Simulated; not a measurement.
## Charge transition levels of the N vacancy in AlGaN2, term by term

These are results of DFT PBE, scalar-relativistic, plane waves, PAW, not measurements. (420 eV cutoff, 2×2×2 k-mesh, shifted by half a step, Gaussian smearing of 0.01 eV, collinear spin in charge 0, +2 alone)

Host crystal, relaxed:

```
Al Ga N
1.0
     3.17222    0.00000    0.00000
    -1.58611    2.74722    0.00000
     0.00000    0.00000    5.14278
Al Ga N
1 1 2
Direct
  0.00000 0.00000 0.99930
  0.66667 0.33333 0.49727
  0.66667 0.33333 0.11166
  0.00000 0.00000 0.62817
```

The N vacancy was set at (0.667, 0.333, 0.112) of the host cell, in a supercell of 36 sites (403 Å³), relaxed at fixed cell in each charge q. The host's Kohn–Sham gap is 2.69 eV and its static dielectric constant 9.7 (mean). For each charge: the supercell's free energy over the neutral one with q electrons exchanged at the valence band top, F(q) − F(0) + qE_v; the image-charge term; and the term that aligns the potential far from the defect with the host's.

```csv
q,F(q) − F(0) + qE_v (eV),image charge (eV),alignment (eV)
+3,-3.785,2.575,-1.274
+2,-3.115,1.145,-0.654
+1,-2.780,0.286,-0.247
0,0.000,0.000,0.000
```

Task: Add the terms and find the levels between neighbouring charges, ε(q/q′) = [A(q′) − A(q)]/(q − q′), with and without the two corrections.

Result: A(q): -2.484 eV for +3, -2.625 eV for +2, -2.741 eV for +1, 0.000 eV for 0.
| level | corrected (eV over E_v) | uncorrected (eV) |
| --- | --- | --- |
| (+3/+2) | -0.14 | 0.67 |
| (+2/+1) | -0.12 | 0.34 |
| (+1/0) | 2.74 | 2.78 |

As a check, a point charge in a simple cubic cell of this volume has q²αe²/(2εL) = 0.285 q² eV (e² = 14.40 eV Å, α = 2.837, L = 7.39 Å); the shape of the real cell and the anisotropy of ε can change it somewhat. The term grows as q², so it pushes donor levels down and acceptor levels up. The program doubts the alignment for q = +3, +2, so levels beside it are uncertain by about that term.

Task: Which of these charges is lowest with the Fermi level at the valence band top, at mid-gap and at the conduction band bottom?

Result: The line A(q) + qE_F that lies lowest gives the charge: +1 at E_F = 0.00 eV, +1 at E_F = 1.34 eV, +1 at E_F = 2.69 eV. (+3/+2) and (+2/+1) and (+1/0) fall outside this Kohn–Sham gap, so the change of charge isn't reached within it; the real gap is usually wider and may hold a localised level, while a level that comes from a carrier in the host's bands only marks the band edge and moves with it. Charges beyond those computed could lie lower near the band edges.

Task: The neutral defect forms at 5.17 eV with atoms taken from and returned to the elements. What are the formation energies at those three Fermi levels, and what share of sites would hold the defect at 1200 K with E_F at mid-gap, if the host still stood at that temperature?

Result: E_f = E_f(0) + A(q) + qE_F = 2.43, 3.77, 5.12 eV. In the dilute limit the share is exp(−E_f/k_BT) = exp(−3.774/0.1034) = 1.4×10⁻¹⁶, leaving out degeneracy and vibrational entropy. This is the N-rich limit; a poorer supply of N lowers E_f, in a binary host by up to its heat of formation per N atom. The small cell and the narrow Kohn–Sham gap leave errors of tenths of an eV or more, which change the share by orders of magnitude.

Timing: 8 of the runs behind this took 1.9 to 82 s of wall time each (median 31 s), on 1 to 4 threads of Arm Neoverse V1 or Arm Neoverse V2 (where recorded). Of these: PBE single point (36 atoms), 8.2 s on 4 threads; PBE relaxation (4 runs, 35 atoms), 34 to 82 s each on 4 threads. Launch command of the longest: `dft run input.yaml --threads 4 --pin off --max-ram 6144MiB --backend cpu --events-out ev --progress --plain --runs-dir out`. Each time covers all that its run computed. Some machines were shared with other jobs. The program was a development build.
